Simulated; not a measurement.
# Ionic part of the dielectric constant of CsH at 21 GPa, mode by mode

All numbers below come from DFT PBE, scalar-relativistic, plane waves, PAW. Cutoff 420 eV, 6×6×6 k-points (Γ-centred), fixed occupations. No spin polarisation. Phonons by linear response, acoustic sum rule imposed.

Symmetry: Pm-3m, No. 221, cubic system. Conventional cell: a = 3.234 Å, b = 3.234 Å, c = 3.234 Å, α = 90.00°, β = 90.00°, γ = 90.00°. Cs (site symmetry m-3m) is surrounded by 8 H at 2.80 Å. H (site symmetry m-3m) is surrounded by 8 Cs at 2.80 Å.

Spin–orbit coupling is left out, which matters for heavy elements. Other phases may be more stable at this pressure. The run warned that the force constants aren't converged on this k mesh, so the frequencies and all that is formed from them are rough.

The primitive cell has V = 33.83 Å³ and ε∞,zz = 5.236. Each polar mode adds Δε = (4.92064×10⁷/V)·S/ν² along z, with S its oscillator strength in e²/amu, ν in cm⁻¹ and V in Å³.

Problem. From these modes, find each Δε and ε0,zz.
```json
{"ν (cm⁻¹)": "754.5", "S_zz (e²/amu)": "1.461"}
```

Solution.
| ν (cm⁻¹) | Δε |
| --- | --- |
| 754.5 | 3.73 |

The sum is 3.733, so ε0,zz = 8.97; the run's tensor has 8.97.

Problem. Where do the longitudinal modes lie for a wave vector along z?

Solution. At 988 cm⁻¹. The Lyddane–Sachs–Teller product Π(ν_LO/ν_TO)² = 1.71 matches ε0/ε∞ = 1.71.

This CsCl-type form isn't the usual stable structure of the compound at low pressure.

Time and hardware: the PBE phonon run behind this needed 11 s on one thread (processor not recorded). The program was a development build.
